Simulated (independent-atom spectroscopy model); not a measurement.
# LiEuH₃: X-ray fluorescence

Material: LiEuH₃, density 4.95 g/cm³ (from a cell in the Crystallography Open Database). Calculated with the Sherman equation for a thick sample under monochromatic light: primary fluorescence only, ideal detector. Only a fixed set of main lines is modelled (Kα, Kβ; from Sc Lℓ, Lη, Lα, Lβ1-4,6,15, Lγ1-3; from Gd Mα and Mβ, which are rough), and Siegbahn partners within 80 eV are merged at their weighted mean. Lines under 1 keV or 0.3 % are left out.

Input settings:

```yaml
task: "xrf"
elements: ["Li", "Eu", "H"]
counts: [1, 1, 3]
density: 4.95   # g/cm^3
photon_energy: 12.0   # keV
incidence_angle: 45   # deg
take_off_angle: 45   # deg
```

Conditions: 12 keV photons, incidence 45°, take-off 45° from the surface.

```
energy (keV)  assignment  relative intensity  depth (μm)
       5.177       Eu Lℓ                 3.4         3.1
       5.817       Eu Lη                 1.6         3.8
       5.843    Eu Lα1,2               100.0         3.8
       6.438      Eu Lβ4                 9.0         4.4
       6.457      Eu Lβ1                67.6         4.4
       6.571      Eu Lβ3                13.4         4.5
       6.617      Eu Lβ6                 1.1         4.5
       6.844   Eu Lβ2,15                20.8         4.7
       7.484      Eu Lγ1                 8.0         3.0
       7.784    Eu Lγ2,3                 3.1         2.6
```

The depth is the 1/e sampling depth of each line in this geometry.

No peak is listed for Li, H: its lines are not excited, lie outside the range or fall under the cut.
